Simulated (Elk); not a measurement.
## MgTe under changes of volume

One of the cells (31.774 Å³/atom); the others are scaled copies at fixed shape and fractional positions:

```
CELL_PARAMETERS angstrom
4.48966 0.00000 0.00000
-2.24483 3.88816 0.00000
0.00000 0.00000 7.28080
ATOMIC_POSITIONS crystal
Te 0.66667 0.33333 0.88500
Te 0.33333 0.66667 0.38500
Mg 0.66667 0.33333 0.50000
Mg 0.33333 0.66667 0.00000
```

```yaml
Program: Elk 11.2.3 (patched build)
Functional: BLYP
Potentials_or_basis: APW+lo converged
rgkmax: 10
k_mesh: 7 × 7 × 4
Occupations: fermi-dirac, width 0.05 eV
Spin: no spin polarisation
```

```tsv
volume (Å³/atom)	energy over the lowest point (meV/atom)	gap on the mesh (eV)	largest force (eV/Å)
30.477	?	?	?
31.126	51.96	2.85	0.268
31.774	30.66	2.75	0.256
32.423	13.47	2.65	0.244
33.071	0.00	2.55	0.232
```

Problem. What does the run at 30.477 Å³/atom give?

Solution. Energy over the lowest point 77.78 meV/atom; gap on the mesh 2.96 eV; largest force 0.281 eV/Å.

Worked out: A Birch-Murnaghan fit of order 2 (a polynomial in V^(-2/3)) to the other rows has no minimum within the range. It gives 77.79 meV/atom at 30.477 Å³/atom, against the run's 77.78. A straight line through the other rows of the gap, of slope -4.95 eV per unit of ln V (its deformation potential), extrapolates to 2.96 eV, against the run's 2.96.

Energies are extrapolated to zero smearing.

Caveats: spin-orbit coupling is left out, which moves the levels of the heavy elements; forces at this basis size can be off by some per cent; some core charge leaks from the spheres; an odd mesh through Γ misses points on the zone boundary, where band edges often lie (some runs).

Timing: 5 timed runs behind this (BLYP equation of state; inputs of 4 atoms) took 9.6 to 11 min of wall time each (median 10 min), on 4 threads of Arm Neoverse V2. Launch command: `OMP_NUM_THREADS=4 elk`. The hosts were shared with other jobs.
